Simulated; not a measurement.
# Si: the change of pressure with volume per atom

All results are calculated. Periodic Kohn-Sham DFT of a crystal at fixed atoms; pressure and stress are positive in compression; the energy is the free energy less that of spherical unpolarised free atoms; site moments are those in the method's own spheres, positive along +z.

Cell of the first row (space group Imma, No. 74):
```
Si
1.0
     -2.2050     2.3201     1.2490
      2.2050    -2.3201     1.2490
      2.2050     2.3201    -1.2490
Si
2
Direct
  0.80700 0.55700 0.25000
  0.19300 0.44300 0.75000
```

Settings of every row: method frozen-core PAW; functional PBE; relativity scalar; k mesh 16x16x16; filling fermi-dirac; smearing width 0.05 eV; wave cutoff 420 eV; paw set soft_2.

Atom start moment: 0 on all atoms.

| row | volume per atom (Å³) | pressure (GPa) |
| --- | --- | --- |
| 1 | 12.78 | 27.914 |
| 2 | 12.916 | 25.63 |
| 3 | 13.051 | 23.456 |
| 4 | 13.323 | 19.418 |
| 5 | 13.459 | 17.544 |
| 6 | 13.595 | 15.76 |
| 7 | 13.731 | ? |
| 8 | 13.867 | 12.444 |
| 9 | 14.139 | 9.439 |
| 10 | 14.275 | 8.046 |
| 11 | 14.411 | 6.72 |

Question: what pressure should row 7 give?

Worked fit of pressure. Take u = (V_r/V)^(2/3) − 1 with V_r = 13.527 Å³ an atom, which is twice the finite (Eulerian) strain; such expansions in the strain, on which the Birch-Murnaghan equation of state is built, carry the rest volume and the bulk modulus. The shown rows have u = 0.0386, 0.03129, 0.02417, 0.01018, 0.00337, -0.00334, -0.01641, -0.02907, -0.03525, -0.04132. Least squares give pressure = 16.6398 + 266.794 × u + 651.19 × u² GPa; a straight line predicts inner rows, each left out in turn, worse (root mean square 0.37 against 0.0078 GPa). The rows lie off it by 0.006, 0.005, -0.013, -0.005, -0.002, 0.004, 0.007, 0.005, 0.002, -0.008 (root mean square 0.0065 GPa). The withheld row has u = -0.00993, so the fit gives 16.6398 + 266.794 × (-0.00993) + 651.19 × (-0.00993)² = 14.055 GPa.

The calculation gave 14.061 GPa. The fit lies 0.006 GPa (0.028 % of the column's range) below it; its largest miss of a shown row is 0.013 GPa.

Time and hardware: 11 timed runs behind this (inputs of 2 atoms) took 10 to 36 s of wall time each (median 13 s), on one thread of Arm Neoverse V1. Launch command: `dft run input.yaml --threads 1 --pin off --max-ram 3072MiB --backend cpu --events-out ev --progress --plain --runs-dir out`. The hosts were shared with other jobs. The program was a development build.
